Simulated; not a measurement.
Here is a calculation.

Contents of input.yaml:

```yaml
crystal:
  lattice:
    - [3.412, 0.0, 0.0]
    - [-1.706, 2.9548786777, 0.0]
    - [0.0, 0.0, 5.695]
  atoms:
    - { symbol: Ti, position: [0.0, 0.0, 0.0] }
    - { symbol: S, position: [0.6666666667, 0.3333333333, 0.75] }
    - { symbol: S, position: [0.3333333333, 0.6666666667, 0.25] }
hamiltonian:
  xc: rpbe
  pseudopotentials: { kind: paw }
  dispersion: d3bj
  hubbard: { sites: [{ species: Ti, l: d, u_eff: 7.0 }] }
kpoints:
  mp_grid: { grid: [9, 9, 5] }
scf:
  occupations: { method: methfessel_paxton, width: 0.1 }
  n_extra_bands: 7
output:
  forces: true
  stress: true
  eigenvalues: true
  dos: { projected: true, de: 0.05, nscf_kmesh: { grid: [14, 14, 8] } }
```

Potentials or basis: built-in PAW.

The run is started by

```sh
$ dft run input.yaml --threads 2 --pin off --max-ram 5120MiB --backend cpu --events-out ev --progress --plain --runs-dir out
```

Problem. What does it give for the largest force?

Solution. 0.132 eV/Å.

Problem. Estimate the band gap on the k mesh.

Solution. 1.54 eV, indirect (least direct gap 1.83 eV).

Problem. Estimate the pressure.

Solution. -4.7 GPa.

States per cell in windows of 1 eV (zero at the valence-band top; states under -8 eV left out):
| from (eV) | total | S 3p | Ti 3d | Ti 4s | S 3s | Ti 3s | Ti 3p |
| --- | --- | --- | --- | --- | --- | --- | --- |
| -8.0 | 0.00 | 0.00 | 0.00 | 0.00 | 0.00 | 0.00 | 0.00 |
| -7.0 | 0.00 | 0.00 | 0.00 | 0.00 | 0.00 | 0.00 | 0.00 |
| -6.0 | 0.09 | 0.07 | 0.01 | 0.01 | 0.00 | 0.00 | 0.00 |
| -5.0 | 2.77 | 2.15 | 0.34 | 0.15 | 0.07 | 0.02 | 0.01 |
| -4.0 | 2.65 | 1.78 | 0.68 | 0.06 | 0.08 | 0.01 | 0.01 |
| -3.0 | 3.36 | 2.37 | 0.81 | 0.02 | 0.10 | 0.00 | 0.01 |
| -2.0 | 2.32 | 2.01 | 0.20 | 0.01 | 0.05 | 0.00 | 0.01 |
| -1.0 | 0.81 | 0.73 | 0.06 | 0.00 | 0.01 | 0.00 | 0.00 |
| 0.0 | 0.00 | 0.00 | 0.00 | 0.00 | 0.00 | 0.00 | 0.00 |
| 1.0 | 1.07 | 0.11 | 0.90 | 0.01 | 0.02 | 0.00 | 0.00 |
| 2.0 | 5.11 | 1.14 | 3.72 | 0.03 | 0.09 | 0.00 | 0.00 |
| 3.0 | 3.82 | 0.85 | 2.83 | 0.02 | 0.05 | 0.00 | 0.00 |
| 4.0 | 0.00 | 0.00 | 0.00 | 0.00 | 0.00 | 0.00 | 0.00 |
| 5.0 | 0.08 | 0.00 | 0.00 | 0.00 | 0.00 | 0.00 | 0.00 |
| 6.0 | 0.97 | 0.05 | 0.01 | 0.09 | 0.01 | 0.01 | 0.00 |
| 7.0 | 2.01 | 0.12 | 0.03 | 0.28 | 0.06 | 0.01 | 0.00 |

Caveat: odd divisions of the mesh miss points on the zone boundary, where band edges often lie, so the gap on the mesh can be too wide; the PAW data sets come from PBE, with cores solved anew for the run's functional, which leaves a small shift of forces and pressure. A k mesh can miss the band edges.

Timing: the run behind this (3 atoms in its input) took 4.7 s on 2 threads of Arm Neoverse V2, with a peak memory of 0.41 GiB. The host was shared with other jobs. The program was a development build.
